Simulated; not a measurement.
# Formation energy of OsO4

Level of theory: DFT, PBE with spin–orbit coupling, two-component spinors; plane waves to 420 eV with PAW datasets, 6×6×6 k-mesh, Gaussian smearing of 0.05 eV; PAW files: the program's generated set soft_2.

The chain of runs began from a cell as deposited in COD, expanded in volume. The relaxation kept the space group but changed the cell's proportions, one axis by 3 % at equal volume, so the results may not describe the measured structure. At a tolerance of 0.15 Å the relaxed cell reads as I-42m. The database's entry of this formula in the relaxed cell's space group, C2, has axes of 4.520 × 4.750 × 8.660 Å and 16.43 Å³/atom (1953), the relaxed one 5.153 × 5.221 × 9.740 Å and 22.31.

Symmetry: C2, No. 5, monoclinic system. Conventional cell: a = 9.740 Å, b = 5.153 Å, c = 5.221 Å, α = 90.00°, β = 121.64°, γ = 90.00°. Os (site symmetry 2) is surrounded by 4 O at 1.71 Å. O (site symmetry 1) is surrounded by 1 Os at 1.71 Å. Around O (site symmetry 1) lie 1 Os at 1.71 Å. (Neighbours are counted to 15 % beyond the shortest distance.)

The elements were computed in their standard states (gases as isolated molecules) with the same datasets, cutoff and functional. Total energies depend on the potentials used, so only differences within one code and one set of settings carry meaning.

Energy of the relaxed cell (5 atoms, smearing extrapolated to zero): -13678.924 eV. Elements, in eV/atom: Os -11413.835, O -564.970.

What is the formation energy?

[-13678.924 − (1 × -11413.835 + 4 × -564.970)] / 5 = -1.04 eV/atom, or -101 kJ per mole of atoms.

The value is for 0 K, without zero-point energy and without any correction for the binding of gas molecules. Uncorrected semilocal values for oxides, chalcogenides and halides often miss by tenths of an eV an atom. A negative value shows stability against the elements alone, not against other compounds or structures.

The starting moments died out; a magnetic state reached from other starts isn't excluded.

Run time: the run behind this (5 atoms in its input, 3 SCF iterations) took 3 min (wall time) on 4 threads of Intel Xeon Platinum 8488C (Sapphire Rapids), with a peak memory of 3.4 GiB. Command: `dft run input.yaml --threads 4 --pin off --max-ram 7168MiB --backend cpu --events-out ev --progress --plain --runs-dir out`. The host was shared, and the program was a development build.
